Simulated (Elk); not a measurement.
# Compton profiles of Sr (Fm-3m)

```yaml
crystal:
  lattice:
    - [0.00000, 3.04235, 3.04235]
    - [3.04235, 0.00000, 3.04235]
    - [3.04235, 3.04235, 0.00000]
  atoms:
    - { symbol: Sr, position: [0.00000, 0.00000, 0.00000] }
```

The conventional cell has a = 6.085 Å, b = 6.085 Å, c = 6.085 Å, α = 90.00°, β = 90.00°, γ = 90.00°. Sr (atom 1) has 12 Sr at 4.30 Å as nearest neighbours.

Level of theory, where no other is named: PBEsol, all-electron APW+lo in Elk 11.2.3 with local patches, scalar-relativistic. k mesh 8×8×8, Fermi-Dirac smearing of 0.027 eV, RKmax 7.5. Cell and positions are as listed in the database, not relaxed.

The momentum density of the 10 electrons in bands (cores left out) is summed up to 8 bohr⁻¹ and integrated over planes: J(p) = ∬ ρ(p) d²p⊥, in electrons a cell per bohr⁻¹, impulse approximation, no correlation correction.

Task: What are the directional profiles (Cartesian directions)?

Result: 

| p (bohr⁻¹) | J[100] | J[110] | J[111] |
| --- | --- | --- | --- |
| 0.00 | 5.958 | 5.634 | 5.762 |
| 0.25 | 5.082 | 5.286 | 5.123 |
| 0.50 | 3.613 | 3.613 | 3.486 |
| 0.75 | 2.600 | 2.600 | 2.622 |
| 1.00 | 1.800 | 1.821 | 1.805 |
| 1.25 | 1.160 | 1.140 | 1.146 |
| 1.50 | 0.681 | 0.685 | 0.688 |
| 1.75 | 0.407 | 0.401 | 0.400 |
| 2.00 | 0.242 | 0.245 | 0.241 |
| 2.25 | 0.165 | 0.163 | 0.164 |
| 2.50 | 0.128 | 0.127 | 0.127 |
| 2.75 | 0.109 | 0.110 | 0.110 |
| 3.00 | 0.099 | 0.099 | 0.099 |
| 3.25 | 0.090 | 0.091 | 0.090 |
| 3.50 | 0.081 | 0.081 | 0.081 |
| 3.75 | 0.072 | 0.071 | 0.072 |
| 4.00 | 0.062 | 0.063 | 0.062 |

Task: How many electrons have |p| along the first direction under 4 bohr⁻¹?

Result: Twice the area under J[100] is 9.67 (the cutoff trims the planes, and the coarse grid in p adds an error of a per cent or so) of 10; the rest lies at higher momentum, in the tails that orthogonality to the cores and any tightly bound shells give, or beyond the cutoff.

Keep in mind: this read-out of Elk was held against a second program or published values on a few crystals only; anisotropy of a metal carries mesh noise.

Time and hardware: the Elk run behind this needed 1.9 min of wall time on one thread of AMD EPYC 7R43 (Zen 3). The command was `OMP_NUM_THREADS=1 elk`. The host was shared, so the time is rough.
